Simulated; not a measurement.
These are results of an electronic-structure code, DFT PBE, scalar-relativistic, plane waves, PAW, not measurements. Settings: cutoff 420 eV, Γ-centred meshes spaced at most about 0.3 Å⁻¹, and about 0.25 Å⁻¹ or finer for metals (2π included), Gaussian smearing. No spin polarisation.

Temperature and zero-point effects are left out.

Problem. Order these relaxed structures of Li3As by energy, lowest first, with the energy over the lowest of them.
A.

```cif
data_structure
_symmetry_space_group_name_H-M 'Fm-3m'
_symmetry_Int_Tables_number 225
_cell_length_a 6.1314
_cell_length_b 6.1314
_cell_length_c 6.1314
_cell_angle_alpha 90.000
_cell_angle_beta 90.000
_cell_angle_gamma 90.000
_cell_volume 230.51
loop_
_atom_site_label
_atom_site_type_symbol
_atom_site_symmetry_multiplicity
_atom_site_Wyckoff_symbol
_atom_site_fract_x
_atom_site_fract_y
_atom_site_fract_z
_atom_site_occupancy
Li1 Li 4 b 0.50000 0.00000 0.00000 1
Li2 Li 8 c 0.25000 0.75000 0.75000 1
As1 As 4 a 0.00000 0.00000 0.00000 1
```

B.

```cif
data_structure
_symmetry_space_group_name_H-M 'P6_3/mmc'
_symmetry_Int_Tables_number 194
_cell_length_a 5.6850
_cell_length_b 5.6850
_cell_length_c 4.4286
_cell_angle_alpha 90.000
_cell_angle_beta 90.000
_cell_angle_gamma 120.000
_cell_volume 123.95
loop_
_atom_site_label
_atom_site_type_symbol
_atom_site_symmetry_multiplicity
_atom_site_Wyckoff_symbol
_atom_site_fract_x
_atom_site_fract_y
_atom_site_fract_z
_atom_site_occupancy
Li1 Li 6 h 0.81663 0.63327 0.75000 1
As1 As 2 d 0.33333 0.66667 0.75000 1
```

Solution. A (0 meV/atom), B (111 meV/atom). Forms: A BiF3 (D0_3) type, Fm-3m; B Ni3Sn (D0_19) type, P6_3/mmc. Counting Li atoms around As (those within 1.25 times the shortest such distance or 1.15 times the sum of covalent radii, 1.27 where that leaves under three; a plus sign parts nearer from farther groups): A has As 8+6; B has As 12. Both come from invented guesses. The lowest form computed isn't among them: it has the Na3As type, space group P6_3/mmc (No. 194), 16.1 Å³/atom, is reached from a cell as deposited in COD and lies 23 meV/atom below the best shown.

Cells relaxed within their symmetry can be saddle points. Some candidate types were left out of the draw beforehand, so a known form may be missing.
